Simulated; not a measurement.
BeNi (Pm-3m); total moment held at 1.2 μB.

```
Be Ni
1.0
     2.58700    0.00000    0.00000
     0.00000    2.58700    0.00000
     0.00000    0.00000    2.58700
Be Ni
1 1
Direct
  0.00000 0.00000 0.00000
  0.50000 0.50000 0.50000
```

Geometry: a structure from the Materials Project; nothing is relaxed.

Settings: PBE, 13×13×13 k mesh, Fermi–Dirac smearing of 0.03 eV. LAPW is all-electron LAPW. Site moments are integrated in spheres about the atoms. Start moments (μB): Ni2 1.2.

The self-consistent cycle went as follows.

| iteration | Harris–Foulkes energy less the last (meV) | density residual (eV) | M (μB) | ∫|m| (μB) |
| --- | --- | --- | --- | --- |
| 1 | -5.693 | 2.3e-02 | 1.2000 | 1.2000 |
| 2 | -1.862 | 7.1e-03 | 1.2000 | 1.2000 |
| 3 | 19.085 | 9.2e-04 | 1.2000 | 1.2000 |
| 4 | 14.282 | 5.5e-04 | 1.2000 | 1.2000 |
| 5 | 2.875 | 2.8e-05 | 1.2000 | 1.2000 |
| 6 | 0.060 | 5.7e-05 | 1.2000 | 1.2000 |
| 7 | 0.030 | 1.2e-06 | 1.2000 | 1.2000 |
| 8 | 0.000 | 5.1e-07 | 1.2000 | 1.2000 |
| 9 | 0.000 | 1.8e-08 | 1.2000 | 1.2000 |
| 10 | 0.000 | 3.6e-10 | 1.2000 | 1.2000 |

Site moments (μB): Be1 0.09, Ni2 1.02. Cell moment 1.20 μB.

The runs typed with the search for lower states off end where their start leads. These are results for the start and cell typed. The real compound can order otherwise, in a larger cell, or not at all, since semilocal functionals at zero temperature often overstate magnetism.

Run time: the run behind this (2 atoms in its input) took 20 s of wall time on one thread of Arm Neoverse V1, with a peak memory of 0.4 GiB. Launch command: `dft run input.yaml --threads 1 --pin off --max-ram 3072MiB --backend cpu --events-out ev --progress --plain --runs-dir out`. The host was shared, and the program was a development build.
